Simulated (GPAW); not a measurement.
# RbCl (Pm-3m) in GPAW: further runs

The runs below take RbCl through band structure, with RPBE, revPBE, BLYP, r2SCAN.

Program: GPAW 26.7.0. These are calculated values, not measurements. Logs are shortened: lines on timing, memory, paths and dates and some standing lists are left out, and cuts for length are marked. The log counts tension as positive stress, the text compression.

### 1 The structure

It takes space group Pm-3m (No. 221, cubic). The conventional cell has a = 3.936 Å, b = 3.936 Å, c = 3.936 Å, α = 90.00°, β = 90.00°, γ = 90.00°. Rb (site symmetry m-3m) has 8 Cl at 3.41 Å as nearest neighbours. Cl (site symmetry m-3m) has 8 Rb at 3.41 Å as nearest neighbours.

Measurements of this composition are mostly on another form, of space group No. 225.

### 2 Band structure, RPBE

run.py

```python
from ase.dft.bandgap import bandgap
from ase.io import read, write
from ase.units import GPa
from gpaw import GPAW, PW

atoms = read('RbCl.xyz')

calc = GPAW(mode=PW(600),
            xc='RPBE',
            kpts={'size': (7, 7, 7), 'gamma': True},
            occupations={'name': 'fermi-dirac', 'width': 0.05},
            nbands=16,
            convergence={'density': 1e-05, 'energy': 1e-05},
            maxiter=150,
            txt='gpaw.txt')
atoms.calc = calc
energy = atoms.get_potential_energy()
forces = atoms.get_forces()
stress = atoms.get_stress()
calc.write('gs.gpw')
write('result.traj', atoms)
print(f'Energy: {energy:.6f} eV')
print('Forces (eV/A):')
print(forces.round(4))
print('Stress (GPa):', (stress / GPa).round(3))
print('Fermi level:', round(calc.get_fermi_level(), 4), 'eV')
print(f'Gap: {bandgap(calc)[0]:.4f} eV, direct: {bandgap(calc, direct=True)[0]:.4f} eV')

path = atoms.cell.bandpath('GXMGRX,MR', npoints=80, eps=1e-4)
bs_calc = calc.fixed_density(kpts=path, symmetry='off', nbands=29,
                             convergence={'bands': 'CBM+6.0', 'eigenstates': 1e-6}, txt='bands.txt')
bs = bs_calc.band_structure()
bs.write('bs.json')
print(f'Gap on the path: {bandgap(bs_calc)[0]:.4f} eV')
```

RbCl.xyz

```xyz
2
Lattice="3.9359705100 0.0000000000 0.0000000000 0.0000000000 3.9359705100 0.0000000000 0.0000000000 0.0000000000 3.9359705100" Properties=species:S:1:pos:R:3 pbc="T T T"
Rb     0.0000000000      0.0000000000      0.0000000000
Cl     1.9679852550      1.9679852550      1.9679852550
```

Potentials or basis: the program's PAW data sets (release 1.2.1) made for this functional, pw.

Launch:

```console
$ OMP_NUM_THREADS=1 python run.py
```

gpaw.txt:

```text
__  _  _
 | _ |_)|_||  |
 |__||  | ||/\| - 26.7.0

Input parameters:
  mode=PW(ecut=600.0),
  convergence={'density': 1e-05, 'energy': 1e-05},
  kpts=MonkhorstPack(size=(7, 7, 7), gamma=True),
  maxiter=150,
  nbands=16,
  occupations=Occupations(name='fermi-dirac', width=0.05),
  xc=XC(name='RPBE')

Diagonalizing LCAO Hamiltonian
Converting LCAO to pw mode
   .---------.
  /|         |
 * |         |
 | |         |
 | |   Cl    |
 | .---------.
 |/         /
 Rb--------*

Atoms  # Å, Bohr magnetons
|   | symbol |        x |        y |        z |    initial magnetic moments |
|---|--------|----------|----------|----------|-----------------------------|
| 0 |     Rb | 0.000000 | 0.000000 | 0.000000 | ( 0.0000,  0.0000,  0.0000) |
| 1 |     Cl | 1.967985 | 1.967985 | 1.967985 | ( 0.0000,  0.0000,  0.0000) |

Unit cell  # Å
| periodic |        x |        y |        z |  lengths |    angles |
|----------|----------|----------|----------|----------|-----------|
|      yes | 3.935971 | 0.000000 | 0.000000 | 3.935971 | 90.000000 |
|      yes | 0.000000 | 3.935971 | 0.000000 | 3.935971 | 90.000000 |
|      yes | 0.000000 | 0.000000 | 3.935971 | 3.935971 | 90.000000 |

Number of symmetries: 48
Symmetry operations  # r_c * U_cc + t_c -> r_c
|    | kind |            matrix            |
|----|------|------------------------------|
|  0 |  E   |  1, 0, 0,  0, 1, 0,  0, 0, 1 |
|  1 |  σ   |  1, 0, 0,  0, 1, 0,  0, 0,-1 |
|  2 |  σ   |  1, 0, 0,  0, 0, 1,  0, 1, 0 |
|  3 |  C4  |  1, 0, 0,  0, 0, 1,  0,-1, 0 |
|  4 |  C4  |  1, 0, 0,  0, 0,-1,  0, 1, 0 |
|  5 |  σ   |  1, 0, 0,  0, 0,-1,  0,-1, 0 |
|  6 |  σ   |  1, 0, 0,  0,-1, 0,  0, 0, 1 |
|  7 |  C2  |  1, 0, 0,  0,-1, 0,  0, 0,-1 |
|  8 |  σ   |  0, 1, 0,  1, 0, 0,  0, 0, 1 |
|  9 |  C2  |  0, 1, 0,  1, 0, 0,  0, 0,-1 |
| 10 |  C3  |  0, 1, 0,  0, 0, 1,  1, 0, 0 |
| 11 |  S6  |  0, 1, 0,  0, 0, 1, -1, 0, 0 |
| 12 |  S6  |  0, 1, 0,  0, 0,-1,  1, 0, 0 |
| 13 |  C3  |  0, 1, 0,  0, 0,-1, -1, 0, 0 |
| 14 |  C4  |  0, 1, 0, -1, 0, 0,  0, 0, 1 |
| 15 |  S4  |  0, 1, 0, -1, 0, 0,  0, 0,-1 |
| 16 |  C3  |  0, 0, 1,  1, 0, 0,  0, 1, 0 |
| 17 |  S6  |  0, 0, 1,  1, 0, 0,  0,-1, 0 |
| 18 |  σ   |  0, 0, 1,  0, 1, 0,  1, 0, 0 |
| 19 |  C4  |  0, 0, 1,  0, 1, 0, -1, 0, 0 |
| 20 |  C2  |  0, 0, 1,  0,-1, 0,  1, 0, 0 |
| 21 |  S4  |  0, 0, 1,  0,-1, 0, -1, 0, 0 |
| 22 |  S6  |  0, 0, 1, -1, 0, 0,  0, 1, 0 |
| 23 |  C3  |  0, 0, 1, -1, 0, 0,  0,-1, 0 |
| 24 |  S6  |  0, 0,-1,  1, 0, 0,  0, 1, 0 |
| 25 |  C3  |  0, 0,-1,  1, 0, 0,  0,-1, 0 |
| 26 |  C4  |  0, 0,-1,  0, 1, 0,  1, 0, 0 |
| 27 |  σ   |  0, 0,-1,  0, 1, 0, -1, 0, 0 |
| 28 |  S4  |  0, 0,-1,  0,-1, 0,  1, 0, 0 |
| 29 |  C2  |  0, 0,-1,  0,-1, 0, -1, 0, 0 |
| 30 |  C3  |  0, 0,-1, -1, 0, 0,  0, 1, 0 |
| 31 |  S6  |  0, 0,-1, -1, 0, 0,  0,-1, 0 |
| 32 |  C4  |  0,-1, 0,  1, 0, 0,  0, 0, 1 |
| 33 |  S4  |  0,-1, 0,  1, 0, 0,  0, 0,-1 |
| 34 |  S6  |  0,-1, 0,  0, 0, 1,  1, 0, 0 |
| 35 |  C3  |  0,-1, 0,  0, 0, 1, -1, 0, 0 |
| 36 |  C3  |  0,-1, 0,  0, 0,-1,  1, 0, 0 |
| 37 |  S6  |  0,-1, 0,  0, 0,-1, -1, 0, 0 |
| 38 |  σ   |  0,-1, 0, -1, 0, 0,  0, 0, 1 |
| 39 |  C2  |  0,-1, 0, -1, 0, 0,  0, 0,-1 |
| 40 |  σ   | -1, 0, 0,  0, 1, 0,  0, 0, 1 |
| 41 |  C2  | -1, 0, 0,  0, 1, 0,  0, 0,-1 |
| 42 |  C2  | -1, 0, 0,  0, 0, 1,  0, 1, 0 |
| 43 |  S4  | -1, 0, 0,  0, 0, 1,  0,-1, 0 |
| 44 |  S4  | -1, 0, 0,  0, 0,-1,  0, 1, 0 |
| 45 |  C2  | -1, 0, 0,  0, 0,-1,  0,-1, 0 |
| 46 |  C2  | -1, 0, 0,  0,-1, 0,  0, 0, 1 |
| 47 |  i   | -1, 0, 0,  0,-1, 0,  0, 0,-1 |

BZ-sampling:
  Number of BZ points: 343
  Number of IBZ points: 20

  Monkhorst-Pack size: [7, 7, 7]
  Monkhorst-Pack shift: [0, 0, 0]

K-points  # in reciprocal-cell coordinates
|     |                                coordinates |     weight |
|-----|--------------------------------------------|------------|
|   0 | (  0.00000000,   0.00000000,   0.00000000) | 0.00291545 |
|   1 | (  0.14285714,   0.00000000,   0.00000000) | 0.01749271 |
|   2 | (  0.14285714,   0.14285714,   0.00000000) | 0.03498542 |
|   3 | (  0.14285714,   0.14285714,   0.14285714) | 0.02332362 |
|   4 | (  0.28571429,   0.00000000,   0.00000000) | 0.01749271 |
|   5 | (  0.28571429,   0.14285714,   0.00000000) | 0.06997085 |
|   6 | (  0.28571429,   0.14285714,   0.14285714) | 0.06997085 |
|   7 | (  0.28571429,   0.28571429,   0.00000000) | 0.03498542 |
|   8 | (  0.28571429,   0.28571429,   0.14285714) | 0.06997085 |
|   9 | (  0.28571429,   0.28571429,   0.28571429) | 0.02332362 |
| ... |                                            |            |
|  19 | (  0.42857143,   0.42857143,   0.42857143) | 0.02332362 |

Plane wave coefficients: 2048
Cutoff: 600.0 eV

Spin-components: 1 (collinear spins)
Bands:           16
Projectors:      10
Spin-degeneracy: 2
Datatype:        complex128

Parallelization:
  kpt:    1
  domain: 1
  band:   1

Density:
  Valence electrons: 16.0
  Components: 1
  Grid points: [24 24 24]
  Charge: 0.0  # |e|

Potential:
  Grid points: [24 24 24]

species:
  Rb:
    name:    Rubidium
    Z:       37.0
    valence: 9
    core:    28
    charge:  0.0  # [|e|]
    compensation charges:
      type: gauss
      rc: 0.38  # [Å]
      lmax: 2
    cutoffs:
      filter: 2.43  # [Å]
      core: 1.99  # [Å]
    projectors
    | kind |    occ | energy [eV] | rcut [Å] |
    |------|--------|-------------|----------|
    |   4s |  2.000 |     -31.890 |    1.376 |
    |   5s |  1.000 |      -2.175 |    1.376 |
    |   4p |  6.000 |     -15.988 |    1.270 |
    |    p |        |      11.223 |    1.270 |
    |    d |        |       0.000 |    1.217 |

    Using partial waves for Rb as LCAO basis

  Cl:
    name:    Chlorine
    Z:       17.0
    valence: 7
    core:    10
    charge:  0.0  # [|e|]
    compensation charges:
      type: gauss
      rc: 0.25  # [Å]
      lmax: 2
    cutoffs:
      filter: 1.40  # [Å]
      core: 1.49  # [Å]
    projectors
    | kind |    occ | energy [eV] | rcut [Å] |
    |------|--------|-------------|----------|
    |   3s |  2.000 |     -20.687 |    0.794 |
    |   3p |  5.000 |      -8.572 |    0.794 |
    |    s |        |       6.524 |    0.794 |
    |    p |        |      18.639 |    0.794 |
    |    d |        |       0.000 |    0.794 |

    Using partial waves for Cl as LCAO basis

Reference energy: -93669.166210  # eV

eigensolver:
  PPCG
  Converge bands: occupied
  niter=2

density mixing:
  MSR1-Mixer
  Pratt-step length: 0.05
  Maximum mixing coefficient: 0.75
  Old densities: 10
  SVD Regularization: 0.005
  Good broyden scale: 1.0
  Trust region scale: 1.0
  Backstep threshold: 4.0
  History deletion threshold: 6.0
  Fourier metric: weight=20.0, sigma=0.015

occupation numbers:
  Fermi-Dirac:
    width: 0.0500  # eV

poisson solver:
  ecut: 4800.0  # eV

xc functional:
  name: RPBE with 2 nearest neighbor stencil

convergence criteria:
[... 6 lines left out ...]
|iter     | |      energy | eigst |  dens |
|---------|-|-------------|-------|-------|
|iter:   1| |   -6.348323 | -0.91 |       |
|iter:   2| |   -6.292166 | -2.86 | -1.26 |
|iter:   3| |   -6.065468 | -2.05 | -1.30 |
|iter:   4| |   -6.070710 | -3.49 | -1.72 |
|iter:   5| |   -6.073579 | -3.89 | -2.09 |
|iter:   6| |   -6.073734 | -5.24 | -2.90 |
|iter:   7| |   -6.073765 | -5.93 | -3.35 |
|iter:   8| |   -6.073766c| -7.04 | -4.08 |
|iter:   9| |   -6.073767c| -8.32c| -4.83 |
|iter:  10| |   -6.073767c| -8.32c| -5.50c|

Converged in 10 steps
Energy contributions relative to reference atoms: (reference = -93669.166210)

Energy contributions:
  Kinetic:          10.680346
  Coulomb:          -9.570188
  Zero:             -0.009523
  External:          0.000000
  Xc:               -7.174402
  Entropy:           0.000000
  Spinorbit:         0.000000
  ----------------------------
  Free energy:      -6.073767
  Extrapolated:     -6.073767

dipole moment: (-15.122011, -15.122011, -15.122011)  # |e|*Ang

Fermi level: 3.410
Eigenvalues  # (at kpt = [0.000, 0.000, 0.000])
| band index |      eig [eV] | occ [0-2] |
|------------|---------------|-----------|
|          0 |       -23.275 |     2.000 |
|          1 |       -11.056 |     2.000 |
|          2 |        -7.214 |     2.000 |
|          3 |        -7.214 |     2.000 |
|          4 |        -7.214 |     2.000 |
|          5 |         1.240 |     2.000 |
|          6 |         1.240 |     2.000 |
|          7 |         1.240 |     2.000 |
|          8 |         6.631 |     0.000 |
|          9 |         7.797 |     0.000 |
|         10 |         7.797 |     0.000 |
|         11 |        12.355 |     0.000 |
|         12 |        12.355 |     0.000 |
|         13 |        12.355 |     0.000 |
|         14 |        15.241 |     0.000 |
|         15 |        15.241 |     0.000 |

Gap: 5.320 eV
Transition (v -> c):
  (s=0, k=16, n=7, [0.43, 0.43, 0.00]) -> (s=0, k=0, n=8, [0.00, 0.00, 0.00])
Direct/indirect transitions are different
Direct gap: 5.391 eV
Transition at: (s=0, k=0, n=7, [0.00, 0.00, 0.00])

Forces  # eV/Ang
|        x |       y |        z |
|----------|---------|----------|
| -0.00000 | 0.00000 |  0.00000 |  # Rb   0
| -0.00000 | 0.00000 | -0.00000 |  # Cl   1

Stress tensor  # eV/Ang^3
|         x |         y |         z |
|-----------|-----------|-----------|
| -0.017563 |  0.000000 |  0.000000 |
|  0.000000 | -0.017563 |  0.000000 |
|  0.000000 |  0.000000 | -0.017563 |

# Writing to gs.gpw (mode='')
```

Run time: 83 s. Hardware: 1 thread of Arm Neoverse N1, shared host; peak memory 0.28 GiB.

Results:

```
Free energy             : -6.0738 eV
Pressure                : 2.8 GPa
Band gap on the k mesh  : 5.32 eV, indirect (least direct gap 5.39 eV)
Band gap along the path : 5.30 eV, indirect (least direct gap 5.39 eV)
```

Levels at the corners of the path, in eV from the valence-band top:
```
point  band 5  band 6  band 7  band 8  band 9  band 10  band 11  band 12
    Γ   -8.54   -0.09   -0.09   -0.09    5.30     6.47     6.47    11.02
    X   -8.48   -1.45   -0.19   -0.19    7.79     8.38     8.62    10.00
    M   -8.43   -0.81   -0.81    0.00    6.47     7.15     8.99     8.99
    Γ   -8.54   -0.09   -0.09   -0.09    5.30     6.47     6.47    11.02
    R   -8.85   -1.17   -1.17   -1.17    9.90     9.90     9.90     9.91
    X   -8.48   -1.45   -0.19   -0.19    7.79     8.38     8.62    10.00
    M   -8.43   -0.81   -0.81    0.00    6.47     7.15     8.99     8.99
    R   -8.85   -1.17   -1.17   -1.17    9.90     9.90     9.90     9.91
```

A hybrid or GW would open this gap; RPBE tends to underestimate it.

### 3 Band structure, revPBE

Changes to run.py since step 2:

```diff
@@ -1,3 +1,4 @@
+from ase import Atoms
 from ase.dft.bandgap import bandgap
-from ase.io import read, write
+from ase.io import write
 from ase.units import GPa
@@ -5,6 +6,12 @@
 
-atoms = read('RbCl.xyz')
+atoms = Atoms(['Rb', 'Cl'],
+              cell=[[3.93597051, 0.0, 0.0],
+                    [0.0, 3.93597051, 0.0],
+                    [0.0, 0.0, 3.93597051]],
+              scaled_positions=[[0.0, 0.0, 0.0],
+                                [0.5, 0.5, 0.5]],
+              pbc=True)
 
 calc = GPAW(mode=PW(600),
-            xc='RPBE',
+            xc='revPBE',
             kpts={'size': (7, 7, 7), 'gamma': True},
```

Potentials or basis: the program's PAW data sets (release 1.2.1) made for this functional, pw.

Launch:

```console
$ OMP_NUM_THREADS=1 python run.py
```

Run time: 82 s. Hardware: 1 thread of Arm Neoverse N1, shared host; peak memory 0.28 GiB.

Results (log left out):

```yaml
Free_energy: -6.0938 eV
Pressure: 2.4 GPa
Band_gap_on_the_k_mesh: 5.26 eV, indirect (least direct gap 5.33 eV)
Band_gap_along_the_path: 5.24 eV, indirect (least direct gap 5.33 eV)
```

Levels at the corners of the path, in eV from the valence-band top:
| point | band 5 | band 6 | band 7 | band 8 | band 9 | band 10 | band 11 | band 12 |
| --- | --- | --- | --- | --- | --- | --- | --- | --- |
| Γ | -8.53 | -0.09 | -0.09 | -0.09 | 5.24 | 6.43 | 6.43 | 11.01 |
| X | -8.46 | -1.47 | -0.20 | -0.20 | 7.77 | 8.35 | 8.57 | 9.95 |
| M | -8.41 | -0.82 | -0.82 | 0.00 | 6.42 | 7.11 | 8.96 | 8.96 |
| Γ | -8.53 | -0.09 | -0.09 | -0.09 | 5.24 | 6.43 | 6.43 | 11.01 |
| R | -8.84 | -1.18 | -1.18 | -1.18 | 9.86 | 9.86 | 9.86 | 9.87 |
| X | -8.46 | -1.47 | -0.20 | -0.20 | 7.77 | 8.35 | 8.57 | 9.95 |
| M | -8.41 | -0.82 | -0.82 | 0.00 | 6.42 | 7.11 | 8.96 | 8.96 |
| R | -8.84 | -1.18 | -1.18 | -1.18 | 9.86 | 9.86 | 9.86 | 9.87 |

### 4 Band structure, BLYP

Changes to run.py since step 3:

```diff
@@ -1,17 +1,12 @@
-from ase import Atoms
 from ase.dft.bandgap import bandgap
-from ase.io import write
+from ase.io import read, write
 from ase.units import GPa
-from gpaw import GPAW, PW
+from gpaw import GPAW, PW, setup_paths
 
-atoms = Atoms(['Rb', 'Cl'],
-              cell=[[3.93597051, 0.0, 0.0],
-                    [0.0, 3.93597051, 0.0],
-                    [0.0, 0.0, 3.93597051]],
-              scaled_positions=[[0.0, 0.0, 0.0],
-                                [0.5, 0.5, 0.5]],
-              pbc=True)
+setup_paths.insert(0, '.')
+
+atoms = read('POSCAR')
 
 calc = GPAW(mode=PW(600),
-            xc='revPBE',
+            xc='BLYP',
             kpts={'size': (7, 7, 7), 'gamma': True},
@@ -20,2 +15,3 @@
             convergence={'density': 1e-05, 'energy': 1e-05},
+            eigensolver='davidson',
             maxiter=150,
```

POSCAR

```
RbCl
1.0
    3.9359705100      0.0000000000      0.0000000000
    0.0000000000      3.9359705100      0.0000000000
    0.0000000000      0.0000000000      3.9359705100
Rb Cl
1 1
Direct
    0.0000000000      0.0000000000      0.0000000000
    0.5000000000      0.5000000000      0.5000000000
```

Potentials or basis: PAW data sets generated in the run's folder for this functional, pw.

Launch:

```console
$ gpaw-setup -f BLYP Cl Rb
$ OMP_NUM_THREADS=1 python run.py
```

Run time: 80 s. Hardware: 1 thread of Arm Neoverse N1, shared host; peak memory 0.27 GiB.

Results (log left out):

| Quantity | Value |
| --- | --- |
| Free energy | -5.9716 eV |
| Pressure | 2.1 GPa |
| Band gap on the k mesh | 5.02 eV, indirect (least direct gap 5.09 eV) |
| Band gap along the path | 5.00 eV, indirect (least direct gap 5.09 eV) |

Levels at the corners of the path, in eV from the valence-band top:
```csv
point,band 4,band 5,band 6,band 7,band 8,band 9,band 10,band 11,band 12,band 13
Γ,-8.52,-8.52,-0.09,-0.09,-0.09,5.00,6.28,6.28,10.89,10.89
X,-8.45,-8.45,-1.50,-0.20,-0.20,7.59,8.15,8.42,9.88,10.65
M,-8.96,-8.40,-0.82,-0.82,0.00,6.22,6.96,8.83,8.83,11.93
Γ,-8.52,-8.52,-0.09,-0.09,-0.09,5.00,6.28,6.28,10.89,10.89
R,-8.84,-8.84,-1.20,-1.20,-1.20,9.73,9.73,9.73,9.74,9.74
X,-8.45,-8.45,-1.50,-0.20,-0.20,7.59,8.15,8.42,9.88,10.65
M,-8.96,-8.40,-0.82,-0.82,0.00,6.22,6.96,8.83,8.83,11.93
R,-8.84,-8.84,-1.20,-1.20,-1.20,9.73,9.73,9.73,9.74,9.74
```

### 5 Band structure, r2SCAN

Changes to run.py since step 4:

```diff
@@ -3,10 +3,8 @@
 from ase.units import GPa
-from gpaw import GPAW, PW, setup_paths
+from gpaw import GPAW, PW
 
-setup_paths.insert(0, '.')
-
-atoms = read('POSCAR')
+atoms = read('RbCl.xyz')
 
 calc = GPAW(mode=PW(600),
-            xc='BLYP',
+            xc='MGGA_X_R2SCAN+MGGA_C_R2SCAN',
             kpts={'size': (7, 7, 7), 'gamma': True},
@@ -15,3 +13,2 @@
             convergence={'density': 1e-05, 'energy': 1e-05},
-            eigensolver='davidson',
             maxiter=150,
```

RbCl.xyz is that of step 2.

Potentials or basis: GPAW PAW data sets (gpaw-data 1.2.1), pw.

Launch:

```console
$ OMP_NUM_THREADS=1 python run.py
```

Wall time 4.6 min (1 thread of Arm Neoverse N1, shared host); peak memory 0.35 GiB.

The run converged. Its results:

| Quantity | Value |
| --- | --- |
| Free energy | -21.8581 eV |
| Pressure | -0.1 GPa |
| Band gap on the k mesh | 5.77 eV, indirect (least direct gap 5.84 eV) |
| Band gap along the path | 5.75 eV, indirect (least direct gap 5.84 eV) |

Levels at the corners of the path, in eV from the valence-band top:
```csv
point,band 5,band 6,band 7,band 8,band 9,band 10,band 11,band 12
Γ,-8.70,-0.09,-0.09,-0.09,5.75,6.80,6.80,11.78
X,-8.63,-1.50,-0.20,-0.20,8.18,8.90,9.09,10.45
M,-8.58,-0.85,-0.85,0.00,6.85,7.64,9.58,9.58
Γ,-8.70,-0.09,-0.09,-0.09,5.75,6.80,6.80,11.78
R,-9.02,-1.22,-1.22,-1.22,10.36,10.36,10.36,10.57
X,-8.63,-1.50,-0.20,-0.20,8.18,8.90,9.09,10.45
M,-8.58,-0.85,-0.85,0.00,6.85,7.64,9.58,9.58
R,-9.02,-1.22,-1.22,-1.22,10.36,10.36,10.36,10.57
```

Caveat: the PAW data sets were made with another functional, which shifts forces and pressure a little. r2SCAN opens gaps a little over a GGA but as a rule still falls short of measured ones.

### 6 Overview

```tsv
level	potentials or basis	eigensolver	gap on the mesh (eV)	pressure (GPa)
RPBE	the program's PAW data sets (release 1.2.1) made for this functional, pw	-	5.32	2.8
revPBE	the program's PAW data sets (release 1.2.1) made for this functional, pw	-	5.26	2.4
BLYP	PAW data sets generated in the run's folder for this functional, pw	davidson	5.02	2.1
r2SCAN	GPAW PAW data sets (gpaw-data 1.2.1), pw	-	5.77	-0.1
```

Alike in all rows: task band structure; no spin polarisation; cell as given; k mesh 7 × 7 × 7; cutoff (eV) 600; smearing fermi-dirac 0.05 eV.

Caveats: the PAW data sets were made with another functional, which shifts forces and pressure a little (some runs).

Total energies depend on the potentials used, so only differences within one code and one set of settings carry meaning.
